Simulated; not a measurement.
# Al2O3: the effect of strain

Al2O3:

```xyz
5
Lattice="2.8843 0.0144 0.0000 -1.4297 2.4907 0.0000 0.0000 0.0000 9.3368" Properties=species:S:1:pos:R:3 pbc="T T T"
Al    0.0000    0.0000    7.9363
Al    0.0000    0.0000    1.4004
O     0.0083    1.6653    7.2610
O     1.4463    0.8398    0.0000
O     0.0083    1.6653    2.0757
```

The cell comes from a database or a generator and needn't be the stable form of this composition.

The cell isn't the ideal one: strained by +1 %.

Alike in all runs:

```yaml
Program: an electronic-structure code
Task: single point
Functional: PBE
Potentials_or_basis: built-in PAW
Cutoff: "420 eV (not typed: the program's choice for these potentials)"
k_mesh: 8 × 8 × 3
Occupations: fermi-dirac, width 0.05 eV
Spin: no spin polarisation
```

```csv
strain,pressure (GPa),largest force (eV/Å)
0.01,0.1,0.14
0.02,0.1,0.27
0.04,?,?
```

**Question.** What does the run with strain 0.04 give?

**Answer.** Pressure 0.3 GPa; largest force 0.54 eV/Å.

Time and hardware: 3 timed runs behind this (PBE single point; inputs of 5 atoms) took 3.4 to 3.6 s of wall time each, on 2 threads of Arm Neoverse V2. The hosts were shared, so the times are rough. The program was a development build.
